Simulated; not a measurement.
## In: stiffness from a series of strains

```
CELL_PARAMETERS angstrom
-1.62615 1.62615 2.47395
1.62615 -1.62615 2.47395
1.62615 1.62615 -2.47395
ATOMIC_POSITIONS crystal
In 0.00000 0.00000 0.00000
```

Conventional cell: a = 3.252 Å, b = 3.252 Å, c = 4.948 Å, α = 90.00°, β = 90.00°, γ = 90.00°. Around In (atom 1) lie 12 In at 3.25 to 3.38 Å.

The cell comes from COD entry 9017523, which wasn't checked; take it as a given geometry.

Spin–orbit coupling is left out, though it moves levels of the heavy atoms by tenths of an eV or more.

Level of theory: DFT, LDA, all-electron LAPW, scalar-relativistic.

The runs use a Γ-centred 14×14×14 k mesh, Fermi–Dirac smearing of 0.05 eV, basis error target 0.5 meV/atom, no spin polarisation.

The strain is applied along the Cartesian axes of the cell as listed (the other components stay zero). Fractional coordinates are held (clamped ions).

σ is the change of stress from the unstrained cell, whose pressure is -2.67 GPa (positive in compression); in σ tension is positive, so slopes are stress–strain coefficients at that pressure. In a metal the k mesh adds noise.

Only quantities that a quadratic follows smoothly over the whole series are listed; rougher ones are left out.

```
εxx = εyy  σzz (GPa)  σxx (GPa)
  -0.0200      -1.27      -1.82
   0.0000       0.00       0.00
   0.0100       0.61       0.71
   0.0200       1.13       1.35
```

(1) Fit the series and read off the stiffness at zero strain.

(2) One run, at εxx = εyy = -0.0100, is withheld. Predict its row.

## Answers

(1) Least-squares fits y = p0 + p1 x + p2 x² to the rows give σzz (GPa): p1 = 60.2, p2 = -200; σxx (GPa): p1 = 79.1, p2 = -570. So C13 + C23 = 60 GPa and C11 + C12 = 79 GPa, for these axes.

(2) The fits give -0.61, -0.86; the run gave -0.63, -0.83.

Timing: 5 timed runs behind this took 18 to 20 s of wall time each (median 18 s), on one thread of Arm Neoverse V2. Launch command: `dft run input.yaml --threads 1 --pin off --max-ram 3072MiB --backend cpu --events-out ev --progress --plain --runs-dir out`. The hosts were shared, and the program was a development build.
